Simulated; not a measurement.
Runs of the program on YbS. Symmetry: Fm-3m, No. 225, cubic system. The conventional cell has a = 5.677 Å, b = 5.677 Å, c = 5.677 Å, α = 90.00°, β = 90.00°, γ = 90.00°. Yb (site symmetry m-3m) has 6 S at 2.84 Å as nearest neighbours. S (site symmetry m-3m) has 6 Yb at 2.84 Å as nearest neighbours.

| task | level | U | fixed moment (μB) | k mesh | hubbard projectors | double counting | gap on the mesh (eV) | pressure (GPa) | moment (μB) |
| --- | --- | --- | --- | --- | --- | --- | --- | --- | --- |
| projected density of states | PBEsol+U | Yb f U = 5 eV | - | 8 × 8 × 8 | ortho-atomic (the default) | fll (the default) | 0.58 | -2.8 | 0.00 |
| projected density of states | PBEsol | - | - | 8 × 8 × 8 | - | - | none | -6.3 | 0.00 |
| projected density of states | PBEsol+U | Yb f U = 3 eV | - | 8 × 8 × 8 | ortho-atomic (the default) | fll (the default) | none | -3.9 | 0.00 |
| single point | PBEsol | - | 1.5 | 7 × 7 × 7 | - | - | - | -8.9 | 1.50 |
| projected density of states | PBEsol+U | Yb f U = 4 eV | - | 8 × 8 × 8 | ortho-atomic (the default) | fll (the default) | (b) | (a) | 0.00 |

Alike in all rows: potentials or basis built-in PAW; spin collinear, ferromagnetic start; cell as given; cutoff (eV) 420; smearing fermi-dirac 0.05 eV.

**Question.** Estimate the missing entries.

**Answer.** (a) -3.3; (b) 0.30.

Caveats: spin-orbit coupling is left out, which moves the levels of the heavy elements; the PAW data sets come from PBE, with cores solved anew for the run's functional, which leaves a small shift of forces and pressure; the magnetic or orbital state may not be the lowest (some runs); without U or exact exchange the f levels are misplaced, which can shift volumes (some runs); the starting moments weren't kept (some runs); the total moment is fixed, so each spin has its own Fermi level (some runs); the thresholds are loose for stress (some runs).

A k mesh can miss the band edges, and the runs leave out spin-orbit coupling on Yb.

A gap of «none» marks a metal or a gap under the smearing width.

Cost: 5 timed runs behind this (inputs of 2 atoms) took 2 to 28 s of wall time each (median 26 s), on 2 threads of Arm Neoverse V2. For example: PBEsol single point, 2 s. Launch command: `dft run input.yaml --threads 2 --pin off --max-ram 5632MiB --backend cpu --events-out ev --progress --plain --runs-dir out`. The hosts were shared with other jobs. The program was a development build.
